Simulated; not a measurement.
# Ta6Fe7: one candidate structure, part 3 of 3

Where does Ta6Fe7 go from the start given, structure listed in a database for this formula (R-3m, No. 166)?

DFT PBE, scalar-relativistic, plane waves, PAW. Earlier steps stand in the parts before.

### Step 4. Full relaxation

The input, input.yaml:

```yaml
crystal:
  lattice:
    - [2.4293566708, 1.4025897279, 8.9365723058]
    - [-2.4293566708, 1.4025897279, 8.9365723058]
    - [0.0, -2.8051794557, 8.9365723058]
  atoms:
    - { symbol: Ta, position: [0.8342611506, 0.8342611506, 0.8342611506] }
    - { symbol: Ta, position: [0.1657388494, 0.1657388494, 0.1657388494] }
    - { symbol: Ta, position: [0.6528294437, 0.6528294437, 0.6528294437], spin: -0.18 }
    - { symbol: Ta, position: [0.3471705563, 0.3471705563, 0.3471705563], spin: -0.18 }
    - { symbol: Ta, position: [0.5494832584, 0.5494832584, 0.5494832584], spin: -0.18 }
    - { symbol: Ta, position: [0.4505167416, 0.4505167416, 0.4505167416], spin: -0.18 }
    - { symbol: Fe, position: [0.0, 0.0, 0.0], spin: 1.57 }
    - { symbol: Fe, position: [0.4079637515, 0.9080733662, 0.9080733662], spin: 1.57 }
    - { symbol: Fe, position: [0.9080733662, 0.9080733662, 0.4079637515], spin: 1.57 }
    - { symbol: Fe, position: [0.9080733662, 0.4079637515, 0.9080733662], spin: 1.57 }
    - { symbol: Fe, position: [0.5920362485, 0.0919266338, 0.0919266338], spin: 1.57 }
    - { symbol: Fe, position: [0.0919266338, 0.0919266338, 0.5920362485], spin: 1.57 }
    - { symbol: Fe, position: [0.0919266338, 0.5920362485, 0.0919266338], spin: 1.57 }
basis:
  ecutwfc: 420
kpoints:
  mp_grid: { grid: [12, 12, 12] }
hamiltonian:
  xc: pbe
scf:
  occupations: { method: gaussian, width: 0.1 }
output:
  forces: true
  stress: true
  eigenvalues: true
  populations: true
magnetization:
  spin_polarized: true
relax:
  adjacent_minimum: "off"
  f_tol: 0.01
  max_steps: 80
  cell: { stress_tol: 0.05 }
```

Run with:

```console
dft run input.yaml --threads 4 --pin off --max-ram 10240MiB --backend cpu --events-out ev --progress --plain --runs-dir out
```

What it wrote:

```text
Warning: RAYON_NUM_THREADS=4 ignored (pool sized by the plan → 4); use --threads N
basis.fft_grid_basis auto: the FFT boxes are laid along the combinations [[1, 0, -1], [0, 1, -1], [0, 0, 1]] of the cell's own vectors, 4.859, 4.859 and 9.367 Å long. The dense box has 36×36×64 points. Along the cell's own vectors, as sized, it would have 64×64×64, 3.16 times as many. Of the 12 symmetry operations that the crystal satisfies within crystal.symmetry.tolerance (time reversal apart; of a slab, those that keep its plane) the dense box along the cell's own vectors carries 12, and the one as laid loses 8 of those. basis.fft_grid_basis: typed keeps the cell's own vectors: state it where this run's energies or levels are differenced outside the engine with another run's, or held beside a run that keeps those vectors.
Engine: dft, x86_64-unknown-linux-gnu
Pseudopotentials: kind: paw
Pseudopotential: Ta, paw, valence charge 13, recommended cutoff 420 eV (normal), Ta.paw
Pseudopotential: Fe, paw, valence charge 16, recommended cutoff 420 eV (normal), Fe.paw
Functional definition: PBE
  parameter kappa = 0.804
  parameter beta = 0.06672455060314922
  exchange = pbe_x(kappa = kappa, mu = beta*pi^2/3)
  correlation = pbe_c(beta = beta)
Crystal: 13 atoms, lattice volume = 182.702 Å³
Basis set: ecut = 420 eV, 3569 PW (Γ), FFT grids on a1−a3, a2−a3, a3, exchange–correlation on 72×72×128 points (8 copies of the dense FFT grid, shifted against one another)
Bands: 122, of which v1, the nominal top of the filled ones, is band 95 counted from 1 (94 counted from 0)
Symmetry: 12 space group operations
Space group: R-3m (ITA 166), of the structure as read, at distance tolerance 5.7e-5 Å
Magnetic group: BNS 166.97 (UNI 1327), of the structure as read, at distance tolerance 5.7e-5 Å
k-points: 189 of 1728
Non-local potential: Ta, projectors of the file, l = 0: 3, l = 1: 2, l = 2: 2, l = 3: 1
Non-local potential: Fe, projectors of the file, l = 0: 3, l = 1: 2, l = 2: 3, l = 3: 1
PAW form: soft (Blöchl's): semilocal exchange-correlation on the pseudo side does not see the compensation charge
PAW one-centre angular grid: Ta, 590 points (default); XC on 64 Gauss nodes
PAW one-centre angular grid: Fe, 590 points (default); XC on 64 Gauss nodes
Initial density: superposition of atomic densities (chi_scale 0.1, normalization cell)
Starting moments: Σ|m| = 11.71 μB on 11 of 13 sites
Initial wavefunctions: pseudopotential atomic-orbital guess
Functional: x = pbe(κ = 0.804, μ = 0.2195149727645171), c = pbe(β = 0.06672455060314922)
SCF iter   1: F=—  HF=-90962.087955 eV  |F-HF|=—  |Δ(HF+E_count)|=         —  Δρ=5.51e-2 (↑4.81e-2 ↓5.51e-2)  dr2=1.33e1  dr2_m=2.59e-1  M=9.269 μB ∫|m|=11.143 μB  β_m=0.30  ethr=3.10e-3  ⟨swp⟩=4.9  Hψ=137495  notcnv=0  defer=153
Mixer restart at iter 1: flushing history
preconditioner: auto → Kerker (q_TF=auto, 2.746 Å⁻¹)  [metal: Δε(μ)=0.000 eV  Ē_g=5.145 eV  σ=0.100 eV  W_gap=0.00  n_scr=60 (ndim 8)  ℏωp=25.5 eV  f_vac=0.000  D(μ)=9.01/eV (n_scr^D=86)]
spin=Collinear: Kerker preconditioning applied to the charge; magnetization (m = ρ↑ − ρ↓) channel mixes plain (no charge-response kernel on spin).
SCF iter   2: F=—  HF=-90956.850996 eV  |F-HF|=—  |Δ(HF+E_count)|=    5.24e0  Δρ=2.61e-2 (↑2.17e-2 ↓2.61e-2)  dr2=6.23e0  dr2_m=1.86e-1  M=9.213 μB ∫|m|=11.347 μB  β_m=0.38  ethr=3.10e-3  ⟨swp⟩=2.1  Hψ=71806  notcnv=0  defer=5938
SCF iter   3: F=—  HF=-90958.051983 eV  |F-HF|=—  |Δ(HF+E_count)|=    1.20e0  Δρ=1.80e-2 (↑1.76e-2 ↓1.80e-2)  dr2=5.13e0  dr2_m=8.47e-2  M=9.075 μB ∫|m|=11.384 μB  β_m=0.69  ethr=3.10e-3  ⟨swp⟩=2.0  Hψ=49709  notcnv=0  defer=5939
SCF iter   4: F=—  HF=-90959.845356 eV  |F-HF|=—  |Δ(HF+E_count)|=    1.79e0  Δρ=9.18e-3 (↑8.79e-3 ↓9.18e-3)  dr2=1.32e0  dr2_m=2.11e-3  M=8.662 μB ∫|m|=11.403 μB  β_m=0.73  ethr=2.70e-3  ⟨swp⟩=3.0  Hψ=71910  notcnv=0  defer=5877
SCF iter   5: F=—  HF=-90959.663980 eV  |F-HF|=—  |Δ(HF+E_count)|=   1.81e-1  Δρ=7.25e-3 (↑7.25e-3 ↓6.22e-3)  dr2=3.03e-1  dr2_m=1.75e-3  M=8.632 μB ∫|m|=11.338 μB  β_m=0.87  ethr=6.95e-4  ⟨swp⟩=2.2  Hψ=62567  notcnv=0  defer=5784
SCF iter   6: F=—  HF=-90959.771068 eV  |F-HF|=—  |Δ(HF+E_count)|=   1.07e-1  Δρ=4.78e-3 (↑4.36e-3 ↓4.78e-3)  dr2=1.56e-1  dr2_m=2.12e-4  M=8.694 μB ∫|m|=11.401 μB  β_m=0.74  ethr=1.59e-4  ⟨swp⟩=2.1  Hψ=84434  notcnv=0  defer=5752
SCF iter   7: F=—  HF=-90959.776714 eV  |F-HF|=—  |Δ(HF+E_count)|=         —  Δρ=2.75e-3 (↑2.75e-3 ↓1.49e-3)  dr2=3.77e-3  dr2_m=7.14e-3  M=8.736 μB ∫|m|=11.484 μB  β_m=0.74  ethr=8.21e-5  ⟨swp⟩=2.0  Hψ=65296  notcnv=0  defer=5765
Mixer restart at iter 7: flushing history
SCF iter   8: F=—  HF=-90959.775921 eV  |F-HF|=—  |Δ(HF+E_count)|=   7.93e-4  Δρ=1.49e-3 (↑3.72e-4 ↓1.49e-3)  dr2=5.13e-3  dr2_m=7.49e-4  M=8.740 μB ∫|m|=11.498 μB  β_m=0.78  ethr=1.99e-6  ⟨swp⟩=2.0  Hψ=84686  notcnv=0  defer=5746
SCF iter   9: F=—  HF=-90959.776466 eV  |F-HF|=—  |Δ(HF+E_count)|=   5.45e-4  Δρ=2.05e-3 (↑2.05e-3 ↓3.55e-4)  dr2=5.80e-3  dr2_m=1.68e-3  M=8.732 μB ∫|m|=11.497 μB  β_m=0.69  ethr=1.99e-6  ⟨swp⟩=2.0  Hψ=84981  notcnv=0  defer=5749
SCF iter  10: F=—  HF=-90959.775578 eV  |F-HF|=—  |Δ(HF+E_count)|=   8.88e-4  Δρ=3.10e-4 (↑3.10e-4 ↓2.09e-4)  dr2=3.04e-4  dr2_m=5.91e-5  M=8.731 μB ∫|m|=11.501 μB  β_m=0.84  ethr=1.99e-6  ⟨swp⟩=2.0  Hψ=82657  notcnv=0  defer=5711
SCF iter  11: F=—  HF=-90959.775647 eV  |F-HF|=—  |Δ(HF+E_count)|=   6.94e-5  Δρ=3.13e-4 (↑3.13e-4 ↓8.65e-5)  dr2=1.13e-4  dr2_m=4.63e-5  M=8.726 μB ∫|m|=11.492 μB  β_m=0.72  ethr=1.60e-7  ⟨swp⟩=2.0  Hψ=62772  notcnv=0  defer=5704
SCF iter  12: F=—  HF=-90959.775621 eV  |F-HF|=—  |Δ(HF+E_count)|=   2.67e-5  Δρ=6.34e-5 (↑4.64e-5 ↓6.34e-5)  dr2=3.98e-5  dr2_m=3.75e-6  M=8.727 μB ∫|m|=11.493 μB  β_m=0.84  ethr=5.93e-8  ⟨swp⟩=2.0  Hψ=81152  notcnv=0  defer=5704
SCF iter  13: F=—  HF=-90959.775628 eV  |F-HF|=—  |Δ(HF+E_count)|=   6.84e-6  Δρ=4.14e-5 (↑4.13e-5 ↓4.14e-5)  dr2=1.34e-5  dr2_m=1.04e-6  M=8.727 μB ∫|m|=11.492 μB  β_m=0.92  ethr=2.09e-8  ⟨swp⟩=1.1  Hψ=46192  notcnv=0  defer=5704
SCF iter  14: F=—  HF=-90959.775629 eV  |F-HF|=—  |Δ(HF+E_count)|=   1.52e-6  Δρ=2.20e-5 (↑2.20e-5 ↓4.55e-6)  dr2=1.31e-6  dr2_m=1.55e-7  M=8.727 μB ∫|m|=11.492 μB  β_m=0.94  ethr=7.03e-9  ⟨swp⟩=2.0  Hψ=61172  notcnv=0  defer=5704
SCF iter  15: F=—  HF=-90959.775629 eV  |F-HF|=—  |Δ(HF+E_count)|=   6.84e-9  Δρ=6.19e-6 (↑6.19e-6 ↓3.32e-6)  dr2=2.10e-7  dr2_m=1.01e-8  M=8.727 μB ∫|m|=11.492 μB  β_m=0.97  ethr=6.90e-10  ⟨swp⟩=1.5  Hψ=51508  notcnv=0  defer=5704
SCF iter  16: F=—  HF=-90959.775629 eV  |F-HF|=—  |Δ(HF+E_count)|=   1.42e-8  Δρ=4.53e-6 (↑2.29e-6 ↓4.53e-6)  dr2=8.04e-8  dr2_m=4.55e-9  M=8.727 μB ∫|m|=11.492 μB  β_m=0.99  ethr=1.10e-10  ⟨swp⟩=2.0  Hψ=80999  notcnv=0  defer=5704
SCF iter  17: F=-90959.775629 eV  HF=-90959.775629 eV  |F-HF|=4.86e-8  |Δ(HF+E_count)|=   6.82e-9  Δρ=2.12e-6 (↑1.16e-6 ↓2.12e-6)  dr2=5.17e-8  dr2_m=6.25e-10  M=8.727 μB ∫|m|=11.492 μB  ethr=4.23e-11  ⟨swp⟩=9.0  Hψ=178483  notcnv=0
SCF 1 converged in 17 iterations: F = -90959.775629 eV  dr2 = 5.17e-8
relax step   1: F+E_penalty+E_count = -90959.77562900 eV  Δ(F+E_penalty+E_count) = +0.000e0 eV  max|allowed force component| = 2.808e-2 eV/Å  Δτ_max = 0.0000 Å  P = -0.032 GPa  Ω = 182.702 Å³  (17 SCF iters, dr2 threshold 1.00e-7 eV, accepted)
[... 19 lines left out ...]
relax step   2: F+E_penalty+E_count = -90959.77566249 eV  Δ(F+E_penalty+E_count) = -3.350e-5 eV  max|allowed force component| = 3.805e-2 eV/Å  Δτ_max = 0.0028 Å  P = -0.011 GPa  Ω = 182.678 Å³  energy of the carried Pulay correction = +1.248e-5 eV  (11 SCF iters, dr2 threshold 4.93e-8 eV, accepted)
[... 14 lines left out ...]
relax step   3: F+E_penalty+E_count = -90959.77572949 eV  Δ(F+E_penalty+E_count) = -6.699e-5 eV  max|allowed force component| = 2.079e-3 eV/Å  Δτ_max = 0.0013 Å  P = +0.008 GPa  Ω = 182.665 Å³  energy of the carried Pulay correction = +1.875e-5 eV  (9 SCF iters, dr2 threshold 9.05e-8 eV, accepted)
[... 14 lines left out ...]
relax step   4: F+E_penalty+E_count = -90959.77571208 eV  Δ(F+E_penalty+E_count) = +1.741e-5 eV  max|allowed force component| = 2.120e-3 eV/Å  Δτ_max = 0.0000 Å  P = +0.008 GPa  Ω = 182.665 Å³  stress off target by 1.03e-2 GPa  SCF on the basis re-selected at this cell (its energy is not comparable with the rows above)  (8 SCF iters)
basis re-selected at this cell: Δ(F+E_penalty+E_count) = +1.741e-5 eV, ΔP = -0.000 GPa vs the last step (what re-selecting the basis moved, of the pressure what is left beyond the Pulay correction that the steps carried, after the strain that the cell walked since its last selection, with what the two solves' SCF thresholds leave and, on support functions, any second-order correction that the steps lacked; it is no measure of the basis error at this ecutwfc). This SCF's stress stands 1.03e-2 GPa from its target on what of the cell is left free (relax.cell.stress_tol is 5.00e-2 GPa) and its largest allowed force component is 2.12e-3 eV/Å (relax.f_tol is 1.00e-2 eV/Å): within both
SCF converged after 8 iterations
Magnetization: 8.7143 μB (99.3571 up, 90.6429 down)
Absolute magnetization: 11.4778 μB (∫|ρ↑−ρ↓|, with the PAW one-centre terms)
Spin contamination: 0.7223 ħ² per cell (⟨S²⟩ above its minimum at these occupations)
Per-site moments (μB) at R_I (Å): [(-0.05084430335499991, 1.15736344045488), (-0.05084430335500027, 1.15736344045488), (-0.17395666607687804, 1.137063858751627), (-0.1739566660768773, 1.137063858751628), (-0.14683533797848106, 1.0952136690194725), (-0.1468353379784817, 1.0952136690194725), (1.2313092167441508, 1.0084797298162071), (1.4523725798406018, 1.001943342928164), (1.4523725798406009, 1.0019433429281641), (1.4523725798406002, 1.001943342928164), (1.4523725798406022, 1.001943342928163), (1.452372579840602, 1.001943342928164), (1.4523725798406004, 1.001943342928163)]
Free energy (F): -90959.775712 eV
Harris-Foulkes:  -90959.775712 eV  (|F-HF|=1.16e-10)
Internal energy: -90959.721514 eV  (E = F + TS)
E sigma→0 (E₀):  -90959.748613 eV
Entropy (-TS):   -0.054198 eV (-4.169 meV/atom)
Fermi energy:    19.464312 eV
--- Per-component energies (eV) ---
  E_band       = -2003.743333
  E_kinetic    = 4661.573003
  E_local      = -20532.530811  (includes V_loc(G=0)·N_el)
  E_nonlocal   = 1585.942005
  E_hartree    = 8661.755991
  E_xc         = -2143.943271
  E_vxc        = -2297.604373  (∫ρ·V_xc dr)
  E_paw        = -59926.775091  (= ΣΔE_a)
  E_vpaw       = -2744.643206  (= ΣTr[D̂ρ^β])
  E_aug_tail   = 0.007125  (compensation charges beyond the density's cutoff)
  E_ewald      = -23265.750465
  E_smearing   = -0.054198  (= −TS)
  E_closure    = 0.000000  (closes the sum)
  Σ components = -90959.775712   (vs F -90959.775712, Δ=0.00e0)
--- Forces (eV/Å), atoms counted from 1 ---
  atom   1  Ta     0.00000000     0.00000000     0.00025226
  atom   2  Ta    -0.00000000    -0.00000000    -0.00025226
  atom   3  Ta    -0.00000000     0.00000000     0.00211985
  atom   4  Ta     0.00000000    -0.00000000    -0.00211985
  atom   5  Ta     0.00000000    -0.00000000    -0.00008940
  atom   6  Ta    -0.00000000     0.00000000     0.00008940
  atom   7  Fe     0.00000000     0.00000000     0.00000000
  atom   8  Fe     0.00124914     0.00072119    -0.00011424
  atom   9  Fe     0.00000000    -0.00144238    -0.00011424
  atom  10  Fe    -0.00124914     0.00072119    -0.00011424
  atom  11  Fe    -0.00124914    -0.00072119     0.00011424
  atom  12  Fe    -0.00000000     0.00144238     0.00011424
  atom  13  Fe     0.00124914    -0.00072119     0.00011424
  max |Σ_I F_I| component: 2.60e-18 eV/Å
--- Stress (GPa, compression-positive) ---
        0.007095      -0.000000       0.000000
       -0.000000       0.007095       0.000000
        0.000000       0.000000       0.010286
  P = ⅓ Tr σ = 0.0082 GPa (0.082 kbar)
--- Band table (eV; the first three rows and the last of 378) ---
  k-point 0 ↑: bands = ["-68.4091", "-68.4062", "-68.3474", "-68.3474", "-68.3474", "-68.3474", "-68.2406", "-48.3413", "-48.2787", "-48.1385", "-48.0398", "-47.9049", "-47.8463", "-34.7274", "-34.7065", "-34.5175", "-34.5175", "-34.5128", "-34.5128", "-34.4626", "-34.4073", "-34.4005", "-34.4005", "-34.3575", "-34.3575", "-34.2916", "-34.2916", "-34.2835", "-34.2835", "-34.2759", "-34.2759", "-34.2468", "-34.2468", "-34.1847", "-15.0811", "-15.0191", "-15.0191", "-14.9382", "-14.9382", "-14.9255", "-14.6631", "-14.6201", "-14.6201", "-14.5726", "-14.5726", "-14.5654", "-14.4945", "-14.3646", "-14.3646", "-14.1744", "-14.1744", "-14.0054", "10.9032", "13.1016", "13.2181", "14.5699", "14.9474", "15.0987", "15.0987", "15.2902", "15.3289", "15.3289", "15.4389", "15.7347", "16.0856", "16.0856", "16.1852", "16.1852", "16.6021", "16.6021", "16.6417", "16.7719", "16.7719", "17.1643", "17.1643", "17.3184", "17.5279", "17.5279", "17.7193", "17.7193", "17.8396", "17.8396", "17.9562", "18.2482", "18.2482", "18.2825", "18.2825", "18.3165", "18.3485", "18.4004", "18.5081", "18.5081", "18.5393", "18.5393", "18.6509", "18.6509", "18.9512", "19.0246", "19.3710", "19.3710", "19.7608", "19.7608", "19.9633", "19.9634", "20.3922", "20.3922", "20.5803", "20.5803", "20.6408", "20.9015", "20.9911", "20.9911", "21.5414", "21.5414", "22.6667", "23.5092", "23.5092", "23.6854", "23.6854", "23.8409", "23.8409", "25.0085"]
[... 3 lines left out ...]
--- Relaxed structure (3 steps of the walk, 3 accepted, 1 SCFs on fresh bases) ---
  F+E_penalty+E_count = -90959.77571208 eV   max|allowed force component| = 2.120e-3 eV/Å   (the final SCF, on the basis selected at the relaxed cell)
  cell:  # Å, volume = 182.6651 Å³
    - [2.4293793329910467, 1.4026028118827574, 8.93458221542631]
    - [-2.4293793329910467, 1.4026028118827574, 8.93458221542631]
    - [-9.756877197867457e-34, -2.8052056237155267, 8.934582215434158]
  atoms:
    - { symbol: Ta, position: [0.8343447457878593, 0.8343447457878593, 0.8343447457878593] }
    - { symbol: Ta, position: [0.16565525421214042, 0.16565525421214042, 0.16565525421214042] }
    - { symbol: Ta, position: [0.6528536555757469, 0.6528536555757469, 0.6528536555757469] }
    - { symbol: Ta, position: [0.34714634442425296, 0.34714634442425296, 0.34714634442425296] }
    - { symbol: Ta, position: [0.5495278416686389, 0.5495278416686389, 0.5495278416686388] }
    - { symbol: Ta, position: [0.45047215833136106, 0.45047215833136106, 0.4504721583313611] }
    - { symbol: Fe, position: [-8.422311418740858e-22, -6.209626282546359e-22, -1.1032316077017534e-21] }
    - { symbol: Fe, position: [0.4079886463761171, 0.9080762766550807, 0.9080762766550808] }
    - { symbol: Fe, position: [0.9080762766550808, 0.9080762766550808, 0.4079886463761173] }
    - { symbol: Fe, position: [0.9080762766550807, 0.4079886463761171, 0.9080762766550808] }
    - { symbol: Fe, position: [0.5920113536238828, 0.09192372334491894, 0.09192372334491908] }
    - { symbol: Fe, position: [0.09192372334491908, 0.09192372334491908, 0.5920113536238827] }
    - { symbol: Fe, position: [0.09192372334491894, 0.5920113536238828, 0.09192372334491908] }
--- Löwdin populations: 13 sites ---
  site symbol       q [e]    m [muB]
     0     Ta     12.9075    -0.0853
     1     Ta     12.9075    -0.0853
     2     Ta     12.9609    -0.2518
     3     Ta     12.9609    -0.2518
     4     Ta     12.9405    -0.2477
     5     Ta     12.9405    -0.2477
     6     Fe     15.7596     1.2448
     7     Fe     15.7566     1.4776
     8     Fe     15.7566     1.4776
     9     Fe     15.7566     1.4776
    10     Fe     15.7566     1.4776
    11     Fe     15.7566     1.4776
    12     Fe     15.7566     1.4776
  spilling = 0.010962 (of n_electrons = 190.000000)
```

Wall time 15 min (4 threads of AMD EPYC 7R43 (Zen 3), shared host); peak memory 5.1 GiB.

Relaxation path:

| step | E - E(step 1) (eV/cell) | largest force component (eV/Å) | pressure (GPa) | volume (Å³) |
| --- | --- | --- | --- | --- |
| 1 | 0.0000 | 0.0281 | -0.03 | 182.70 |
| 2 | 0.0000 | 0.0380 | -0.01 | 182.68 |
| 3 | -0.0001 | 0.0021 | 0.01 | 182.67 |
| 4 | -0.0001 | 0.0021 | 0.01 | 182.67 |

Step 1 is the start. Step 4 repeats the geometry before it on a plane-wave basis chosen anew for that cell, so its energy need not be comparable with the rows above.

Lengths and angles in the start's conventional setting:

|  | before | after | change |
| --- | --- | --- | --- |
| a (Å) | 4.859 | 4.859 | 0.0 % |
| b (Å) | 4.859 | 4.859 | 0.0 % |
| c (Å) | 26.810 | 26.804 | 0.0 % |
| volume (Å³/atom) | 14.05 | 14.05 | 0.0 % |
| shortest distance (Å) | 2.429 | 2.429 | 0.0 % |
| space group (0.01 Å) | R-3m | R-3m | same |

The run keeps the 12 symmetry operations of the start, so it could not have lowered the symmetry.

Per atom:

```tsv
atom	moment in the atom's sphere (μB)	Löwdin electrons
Ta1	-0.05	12.91
Ta2	-0.05	12.91
Ta3	-0.17	12.96
Ta4	-0.17	12.96
Ta5	-0.15	12.94
Ta6	-0.15	12.94
Fe7	1.23	15.76
Fe8	1.45	15.76
Fe9	1.45	15.76
Fe10	1.45	15.76
Fe11	1.45	15.76
Fe12	1.45	15.76
Fe13	1.45	15.76
```

The Löwdin counts miss 2.08 of the 190 electrons, which the atomic orbitals do not span, so they are no charges.

### Step 5. Results

What follows sums up all 3 parts. Changes of volume or cell count from the first structure of part 1.

Formation energies count from the elements, computed with the same settings in runs not shown here.

| quantity | value |
| --- | --- |
| cell (conventional) | a = 4.859 Å, b = 4.859 Å, c = 26.804 Å, α = 90.00°, β = 90.00°, γ = 120.00° |
| space group | R-3m (No. 166) |
| volume | 14.05 Å³/atom |
| gap on the mesh | none (metal) |
| formation energy from the elements | -0.219 eV/atom |
| largest moment | 1.45 μB |

In words: The space group stayed R-3m, and from the first guess the volume went from 13.77 to 14.05 Å³/atom. With -0.22 eV/atom it lies under the elements, which doesn't yet make it stable against other compounds of them. The runs treat Ta without spin-orbit coupling.
